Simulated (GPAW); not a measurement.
The system is ZnS (Wurtzite-2H).

```
Zn S
1.0
     3.81100    0.00000    0.00000
    -1.90550    3.30042    0.00000
     0.00000    0.00000    6.23400
Zn S
2 2
Direct
  0.66667 0.33333 0.50000
  0.33333 0.66667 0.00000
  0.66667 0.33333 0.88500
  0.33333 0.66667 0.38500
```

| Quantity | Value |
| --- | --- |
| Program | GPAW 26.7.0 |
| Task | relaxation of cell and atoms |
| Functional | r2SCAN |
| Dispersion | D3(BJ) |
| Potentials or basis | GPAW PAW data sets (gpaw-data 1.2.1) |
| Cutoff | 600 eV |
| Basis | pw |
| k mesh | 6 × 6 × 3 |
| Occupations | fermi-dirac, width 0.05 eV |
| Spin | no spin polarisation |

At the start: pressure -1.5 GPa; volume 19.60 Å³/atom.

Problem. Where does the relaxation end?

Solution. Over 8 steps the energy falls by 7.4 meV/atom and the volume is 19.14 Å³/atom (-2.3 %); space group P6_3mc (No. 186, to 0.05 Å).

Step by step:
```tsv
step	energy change (eV)	largest force (eV/Å)	pressure (GPa)	volume (Å³)
1	0.0000	0.3123	-1.54	78.41
2	-0.0070	0.2737	-1.44	78.25
3	-0.0258	0.1222	-0.30	77.01
4	-0.0280	0.0020	-0.57	77.25
5	-0.0283	0.0069	-0.48	77.16
6	-0.0293	0.0139	0.03	76.68
7	-0.0295	0.0020	0.12	76.59
8	-0.0296	0.0133	0.13	76.58
```

Final structure:
```
Zn S
1.0
     3.78102    0.00000    0.00000
    -1.89051    3.27446    0.00000
     0.00000    0.00000    6.18515
Zn S
2 2
Direct
  0.66667 0.33333 0.50498
  0.33333 0.66667 0.00498
  0.66667 0.33333 0.88000
  0.33333 0.66667 0.38000
```

Caveat: the real-space grid changes only in steps as the cell moves; the PAW data sets were made with another functional, which shifts forces and pressure a little.

The r2SCAN+D3(BJ) cell relaxation behind this (4 atoms in its input) needed 15 min (wall time) on one thread of Intel Xeon Platinum 8259CL (Skylake/Cascade Lake). The host was shared, so the time is rough.
